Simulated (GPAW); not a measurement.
# NaMgF3 (Pm-3m) in GPAW: phonons with PBE

Aim: the phonons of NaMgF3 with PBE.

Program: GPAW 26.7.0. These are calculated values, not measurements. Logs are shortened: lines on timing, memory, paths and dates and some standing lists are left out, and cuts for length are marked. The log counts tension as positive stress, the text compression.

## 1. The structure

It takes space group Pm-3m (No. 221, cubic). The conventional cell has a = 3.951 Å, b = 3.951 Å, c = 3.951 Å, α = 90.00°, β = 90.00°, γ = 90.00°. Mg (site symmetry m-3m) is surrounded by 6 F at 1.98 Å. Na (site symmetry m-3m) has 12 F at 2.79 Å as nearest neighbours. Around F (site symmetry 4/mmm) lie 2 Mg at 1.98 Å.

The cell comes from a database or a generator and needn't be the stable form of this composition.

## 2. Phonons, PBE

run.py reads:

```python
import json
import numpy as np
from ase import Atoms
from ase.constraints import FixSymmetry
from ase.filters import FrechetCellFilter
from ase.io import read, write
from ase.optimize import BFGS
from phonopy import Phonopy
from phonopy.structure.atoms import PhonopyAtoms
from gpaw import GPAW, PW

atoms = read('POSCAR')

calc = GPAW(mode=PW(800),
            xc='PBE',
            kpts={'size': (5, 5, 5), 'gamma': True},
            occupations={'name': 'fermi-dirac', 'width': 0.05},
            nbands=33,
            convergence={'density': 1e-06, 'eigenstates': 1e-09},
            maxiter=150,
            txt='gpaw.txt')
atoms.calc = calc
atoms.set_constraint(FixSymmetry(atoms))
BFGS(FrechetCellFilter(atoms), trajectory='relax.traj', logfile='-').run(fmax=0.005, steps=40)
atoms.set_constraint()
energy = atoms.get_potential_energy()
forces = atoms.get_forces()
stress = atoms.get_stress()
calc.write('gs.gpw')
write('result.traj', atoms)
print('Cell:', atoms.cell.cellpar().round(4))
print(atoms.get_scaled_positions().round(5))

def force_constants(scale):
    unit = PhonopyAtoms(symbols=atoms.get_chemical_symbols(), cell=atoms.cell[:] * scale**(1 / 3),
                        scaled_positions=atoms.get_scaled_positions())
    ph = Phonopy(unit, supercell_matrix=np.diag([1, 1, 1]), primitive_matrix=np.eye(3), symprec=1e-4)
    ph.generate_displacements(distance=0.01)
    forces = []
    for i, sc in enumerate(ph.supercells_with_displacements):
        a = Atoms(sc.symbols, cell=sc.cell, scaled_positions=sc.scaled_positions, pbc=True)
        c = GPAW(mode=PW(680),
                 xc='PBE',
                 kpts={'size': (5, 5, 5), 'gamma': True},
                 occupations={'name': 'fermi-dirac', 'width': 0.05},
                 nbands=33,
                 convergence={'density': 1e-06, 'eigenstates': 1e-09},
                 maxiter=150,
                 txt=f'disp-{scale:.3f}-{i:02d}.txt')
        a.calc = c
        f = a.get_forces()
        forces.append(f - f.mean(axis=0))
        print(f'displacement {i}: drift', f.mean(axis=0).round(5), flush=True)
    ph.forces = forces
    ph.produce_force_constants()
    ph.symmetrize_force_constants()
    return ph

qpoints = [[0.0, 0.0, 0.0]]
results = {}
for scale in [1.0]:
    ph = force_constants(scale)
    ph.run_qpoints(qpoints)
    nu = ph.qpoints.frequencies * 33.35641  # THz to cm^-1
    results[f'{scale:.3f}'] = nu.tolist()
    for qp, f in zip(qpoints, nu):
        print(scale, np.round(qp, 4), f.round(2))
json.dump(results, open('phonons.json', 'w'))
```

POSCAR reads:

```
NaMgF3
1.0
    3.9508390000      0.0000000000      0.0000000000
    0.0000000000      3.9508390000      0.0000000000
    0.0000000000      0.0000000000      3.9508390000
Mg Na F
1 1 3
Direct
    0.5000000000      0.5000000000      0.5000000000
    0.0000000000      0.0000000000      0.0000000000
    0.0000000000      0.5000000000      0.5000000000
    0.5000000000      0.0000000000      0.5000000000
    0.5000000000      0.5000000000      0.0000000000
```

Potentials or basis: GPAW PAW data sets (gpaw-data 1.2.1), pw.

Command:

```bash
$ OMP_NUM_THREADS=1 python run.py
```

gpaw.txt:

```text
__  _  _
 | _ |_)|_||  |
 |__||  | ||/\| - 26.7.0

Input parameters:
  mode=PW(ecut=800.0),
  convergence={'density': 1e-06, 'eigenstates': 1e-09},
  kpts=MonkhorstPack(size=(5, 5, 5), gamma=True),
  maxiter=150,
  nbands=33,
  occupations=Occupations(name='fermi-dirac', width=0.05),
  xc=XC(name='PBE')

Diagonalizing LCAO Hamiltonian
Converting LCAO to pw mode
   .---------.
  /|         |
 * |         |
 | |         |
 |F|   Mg    |
 | .--F------.
 |/    F    /
 Na--------*

Atoms  # Å, Bohr magnetons
|   | symbol |        x |        y |        z |    initial magnetic moments |
|---|--------|----------|----------|----------|-----------------------------|
| 0 |     Mg | 1.975420 | 1.975420 | 1.975420 | ( 0.0000,  0.0000,  0.0000) |
| 1 |     Na | 0.000000 | 0.000000 | 0.000000 | ( 0.0000,  0.0000,  0.0000) |
| 2 |      F | 0.000000 | 1.975420 | 1.975420 | ( 0.0000,  0.0000,  0.0000) |
| 3 |      F | 1.975420 | 0.000000 | 1.975420 | ( 0.0000,  0.0000,  0.0000) |
| 4 |      F | 1.975420 | 1.975420 | 0.000000 | ( 0.0000,  0.0000,  0.0000) |

Unit cell  # Å
| periodic |        x |        y |        z |  lengths |    angles |
|----------|----------|----------|----------|----------|-----------|
|      yes | 3.950839 | 0.000000 | 0.000000 | 3.950839 | 90.000000 |
|      yes | 0.000000 | 3.950839 | 0.000000 | 3.950839 | 90.000000 |
|      yes | 0.000000 | 0.000000 | 3.950839 | 3.950839 | 90.000000 |

Number of symmetries: 48
Symmetry operations  # r_c * U_cc + t_c -> r_c
|    | kind |            matrix            |
|----|------|------------------------------|
|  0 |  E   |  1, 0, 0,  0, 1, 0,  0, 0, 1 |
|  1 |  σ   |  1, 0, 0,  0, 1, 0,  0, 0,-1 |
|  2 |  σ   |  1, 0, 0,  0, 0, 1,  0, 1, 0 |
|  3 |  C4  |  1, 0, 0,  0, 0, 1,  0,-1, 0 |
|  4 |  C4  |  1, 0, 0,  0, 0,-1,  0, 1, 0 |
|  5 |  σ   |  1, 0, 0,  0, 0,-1,  0,-1, 0 |
|  6 |  σ   |  1, 0, 0,  0,-1, 0,  0, 0, 1 |
|  7 |  C2  |  1, 0, 0,  0,-1, 0,  0, 0,-1 |
|  8 |  σ   |  0, 1, 0,  1, 0, 0,  0, 0, 1 |
|  9 |  C2  |  0, 1, 0,  1, 0, 0,  0, 0,-1 |
| 10 |  C3  |  0, 1, 0,  0, 0, 1,  1, 0, 0 |
| 11 |  S6  |  0, 1, 0,  0, 0, 1, -1, 0, 0 |
| 12 |  S6  |  0, 1, 0,  0, 0,-1,  1, 0, 0 |
| 13 |  C3  |  0, 1, 0,  0, 0,-1, -1, 0, 0 |
[... 187 lines left out ...]
SCF iterations
|iter     | |      energy | eigst |  dens |
|---------|-|-------------|-------|-------|
|iter:   1| |  -25.754993 | -0.17 |       |
|iter:   2| |  -25.365415 | -1.87 | -1.13 |
|iter:   3| |  -24.221800 | -0.71 | -1.18 |
|iter:   4| |  -24.235651 | -3.09 | -1.64 |
|iter:   5| |  -24.247710 | -3.05 | -1.92 |
|iter:   6| |  -24.247875c| -4.88 | -3.00 |
|iter:   7| |  -24.247937c| -5.63 | -3.36 |
|iter:   8| |  -24.247938c| -7.06 | -4.33 |
|iter:   9| |  -24.247938c| -8.75 | -5.06 |
|iter:  10| |  -24.247938c| -9.56c| -5.60 |
|iter:  11| |  -24.247938c|-10.78c| -6.76c|

Converged in 11 steps
Energy contributions relative to reference atoms: (reference = -18010.497742)

Energy contributions:
  Kinetic:          25.999444
  Coulomb:         -24.578203
  Zero:              0.180155
  External:          0.000000
  Xc:              -25.849334
  Entropy:          -0.000000
  Spinorbit:         0.000000
  ----------------------------
  Free energy:     -24.247938
  Extrapolated:    -24.247938
[... 42 lines left out ...]
Forces  # eV/Ang
|        x |        y |        z |
|----------|----------|----------|
| -0.00000 | -0.00000 | -0.00000 |  # Mg   0
| -0.00000 | -0.00000 | -0.00000 |  # Na   1
| -0.00000 | -0.00000 | -0.00000 |  # F    2
| -0.00000 |  0.00000 | -0.00000 |  # F    3
| -0.00000 | -0.00000 |  0.00000 |  # F    4

Interpolating wave functions to new cell
   .---------.
  /|         |
 * |         |
 |F|   Mg    |
 | |  F      |
 | .---------.
 |/    F    /
 Na--------*

Atoms  # Å, Bohr magnetons
|   | symbol |        x |        y |        z |    initial magnetic moments |
|---|--------|----------|----------|----------|-----------------------------|
| 0 |     Mg | 1.974926 | 1.974926 | 1.974926 | ( 0.0000,  0.0000,  0.0000) |
| 1 |     Na | 0.000000 | 0.000000 | 0.000000 | ( 0.0000,  0.0000,  0.0000) |
| 2 |      F | 0.000000 | 1.974926 | 1.974926 | ( 0.0000,  0.0000,  0.0000) |
| 3 |      F | 1.974926 | 0.000000 | 1.974926 | ( 0.0000,  0.0000,  0.0000) |
| 4 |      F | 1.974926 | 1.974926 | 0.000000 | ( 0.0000,  0.0000,  0.0000) |

Unit cell  # Å
| periodic |        x |        y |        z |  lengths |    angles |
|----------|----------|----------|----------|----------|-----------|
|      yes | 3.949853 | 0.000000 | 0.000000 | 3.949853 | 90.000000 |
|      yes | 0.000000 | 3.949853 | 0.000000 | 3.949853 | 90.000000 |
|      yes | 0.000000 | 0.000000 | 3.949853 | 3.949853 | 90.000000 |

Number of symmetries: 48
Symmetry operations  # r_c * U_cc + t_c -> r_c
|    | kind |            matrix            |
|----|------|------------------------------|
|  0 |  E   |  1, 0, 0,  0, 1, 0,  0, 0, 1 |
|  1 |  σ   |  1, 0, 0,  0, 1, 0,  0, 0,-1 |
|  2 |  σ   |  1, 0, 0,  0, 0, 1,  0, 1, 0 |
|  3 |  C4  |  1, 0, 0,  0, 0, 1,  0,-1, 0 |
|  4 |  C4  |  1, 0, 0,  0, 0,-1,  0, 1, 0 |
|  5 |  σ   |  1, 0, 0,  0, 0,-1,  0,-1, 0 |
|  6 |  σ   |  1, 0, 0,  0,-1, 0,  0, 0, 1 |
|  7 |  C2  |  1, 0, 0,  0,-1, 0,  0, 0,-1 |
|  8 |  σ   |  0, 1, 0,  1, 0, 0,  0, 0, 1 |
|  9 |  C2  |  0, 1, 0,  1, 0, 0,  0, 0,-1 |
| 10 |  C3  |  0, 1, 0,  0, 0, 1,  1, 0, 0 |
| 11 |  S6  |  0, 1, 0,  0, 0, 1, -1, 0, 0 |
| 12 |  S6  |  0, 1, 0,  0, 0,-1,  1, 0, 0 |
| 13 |  C3  |  0, 1, 0,  0, 0,-1, -1, 0, 0 |
[... 187 lines left out ...]
SCF iterations
|iter     | |      energy | eigst |  dens |
|---------|-|-------------|-------|-------|
|iter:   1| |  -24.247605 | -3.94 |       |
|iter:   2| |  -24.247572 | -6.05 | -3.23 |
|iter:   3| |  -24.247493c| -4.67 | -3.29 |
|iter:   4| |  -24.247498c| -7.40 | -4.18 |
|iter:   5| |  -24.247501c| -8.05 | -4.45 |
|iter:   6| |  -24.247501c| -9.80c| -5.72 |
|iter:   7| |  -24.247501c| -9.81c| -6.39c|

Converged in 7 steps
Energy contributions relative to reference atoms: (reference = -18010.497742)

Energy contributions:
  Kinetic:          26.071119
  Coulomb:         -24.634673
  Zero:              0.180343
  External:          0.000000
  Xc:              -25.864290
  Entropy:           0.000000
  Spinorbit:         0.000000
  ----------------------------
  Free energy:     -24.247501
  Extrapolated:    -24.247501
[... 42 lines left out ...]
Forces  # eV/Ang
|        x |        y |        z |
|----------|----------|----------|
| -0.00000 | -0.00000 | -0.00000 |  # Mg   0
| -0.00000 | -0.00000 | -0.00000 |  # Na   1
|  0.00000 | -0.00000 |  0.00000 |  # F    2
| -0.00000 |  0.00000 |  0.00000 |  # F    3
| -0.00000 | -0.00000 |  0.00000 |  # F    4

Interpolating wave functions to new cell

         F    Mg
            F
              F
       Na

Atoms  # Å, Bohr magnetons
|   | symbol |         x |         y |        z |    initial magnetic moments |
|---|--------|-----------|-----------|----------|-----------------------------|
| 0 |     Mg |  1.965094 |  1.965094 | 1.965094 | ( 0.0000,  0.0000,  0.0000) |
| 1 |     Na |  0.000000 |  0.000000 | 0.000000 | ( 0.0000,  0.0000,  0.0000) |
| 2 |      F | -0.000000 |  1.965094 | 1.965094 | ( 0.0000,  0.0000,  0.0000) |
| 3 |      F |  1.965094 | -0.000000 | 1.965094 | ( 0.0000,  0.0000,  0.0000) |
| 4 |      F |  1.965094 |  1.965094 | 0.000000 | ( 0.0000,  0.0000,  0.0000) |

Unit cell  # Å
| periodic |         x |         y |        z |  lengths |    angles |
|----------|-----------|-----------|----------|----------|-----------|
|      yes |  3.930189 | -0.000000 | 0.000000 | 3.930189 | 90.000000 |
|      yes | -0.000000 |  3.930189 | 0.000000 | 3.930189 | 90.000000 |
|      yes |  0.000000 |  0.000000 | 3.930189 | 3.930189 | 90.000000 |

Number of symmetries: 48
Symmetry operations  # r_c * U_cc + t_c -> r_c
|    | kind |            matrix            |
|----|------|------------------------------|
|  0 |  E   |  1, 0, 0,  0, 1, 0,  0, 0, 1 |
|  1 |  σ   |  1, 0, 0,  0, 1, 0,  0, 0,-1 |
|  2 |  σ   |  1, 0, 0,  0, 0, 1,  0, 1, 0 |
|  3 |  C4  |  1, 0, 0,  0, 0, 1,  0,-1, 0 |
|  4 |  C4  |  1, 0, 0,  0, 0,-1,  0, 1, 0 |
|  5 |  σ   |  1, 0, 0,  0, 0,-1,  0,-1, 0 |
|  6 |  σ   |  1, 0, 0,  0,-1, 0,  0, 0, 1 |
|  7 |  C2  |  1, 0, 0,  0,-1, 0,  0, 0,-1 |
|  8 |  σ   |  0, 1, 0,  1, 0, 0,  0, 0, 1 |
|  9 |  C2  |  0, 1, 0,  1, 0, 0,  0, 0,-1 |
| 10 |  C3  |  0, 1, 0,  0, 0, 1,  1, 0, 0 |
| 11 |  S6  |  0, 1, 0,  0, 0, 1, -1, 0, 0 |
| 12 |  S6  |  0, 1, 0,  0, 0,-1,  1, 0, 0 |
| 13 |  C3  |  0, 1, 0,  0, 0,-1, -1, 0, 0 |
[... 187 lines left out ...]
SCF iterations
|iter     | |      energy | eigst |  dens |
|---------|-|-------------|-------|-------|
|iter:   1| |  -24.293157 | -1.40 |       |
|iter:   2| |  -24.278692 | -3.47 | -1.93 |
|iter:   3| |  -24.239979 | -2.09 | -1.99 |
|iter:   4| |  -24.240648 | -4.77 | -3.01 |
|iter:   5| |  -24.240983c| -5.66 | -3.27 |
|iter:   6| |  -24.240983c| -7.32 | -4.45 |
|iter:   7| |  -24.240983c| -8.55 | -5.09 |
|iter:   8| |  -24.240983c|-10.27c| -5.75 |
|iter:   9| |  -24.240983c|-10.71c| -6.59c|

Converged in 9 steps
Energy contributions relative to reference atoms: (reference = -18010.497742)

Energy contributions:
  Kinetic:          27.455317
  Coulomb:         -25.708644
  Zero:              0.178347
  External:          0.000000
  Xc:              -26.166003
  Entropy:          -0.000000
  Spinorbit:         0.000000
  ----------------------------
  Free energy:     -24.240983
  Extrapolated:    -24.240983
[... 42 lines left out ...]
Forces  # eV/Ang
|        x |        y |        z |
|----------|----------|----------|
|  0.00000 |  0.00000 |  0.00000 |  # Mg   0
| -0.00000 | -0.00000 |  0.00000 |  # Na   1
|  0.00000 | -0.00000 | -0.00000 |  # F    2
| -0.00000 | -0.00000 | -0.00000 |  # F    3
| -0.00000 | -0.00000 |  0.00000 |  # F    4

# Writing to gs.gpw (mode='')
```

Run time: 2.5 min. Hardware: 1 thread of Arm Neoverse V2, shared host; peak memory 0.34 GiB.

What came out:

| Property | Result |
| --- | --- |
| Free energy | -24.2410 eV |
| Relaxed volume | 12.14 Å³/atom |
| Relaxed cell | a = 3.930 Å, b = 3.930 Å, c = 3.930 Å, α = 90.00°, β = 90.00°, γ = 90.00° |
| Space group after relaxing (to 0.05 Å) | Pm-3m (No. 221) |
| Pressure after relaxing | 0.0 GPa |
| Band gap on the k mesh | 6.07 eV, indirect (least direct gap 6.45 eV) |
| Highest phonon frequency at Γ, LO-TO splitting left out | 536 cm⁻¹ |
| Most unstable mode | 46i cm⁻¹ |

Final structure:
```xyz
5
Lattice="3.9302 0.0000 0.0000 0.0000 3.9302 0.0000 0.0000 0.0000 3.9302" Properties=species:S:1:pos:R:3 pbc="T T T"
Mg    1.9651    1.9651    1.9651
Na    0.0000    0.0000    0.0000
F     0.0000    1.9651    1.9651
F     1.9651    0.0000    1.9651
F     1.9651    1.9651    0.0000
```

Levels at points of the mesh, in eV from the valence-band top:
```tsv
k point	band 17	band 18	band 19	band 20	band 21	band 22
(0.00, 0.00, 0.00)	-0.37	-0.37	-0.37	6.07	13.60	13.66
```

Phonon frequencies in cm⁻¹ (negative: imaginary):
```tsv
q point	frequencies
(0.000, 0.000, 0.000)	-46 -46 -46 0 0 0 127 127 127 284 284 284 536 536 536
```

Caveat: the cutoff is short for stress and forces, so pressures can be off by a GPa or more; some modes are imaginary; the LO-TO splitting is left out; an odd mesh through Γ misses points on the zone boundary, where band edges often lie.
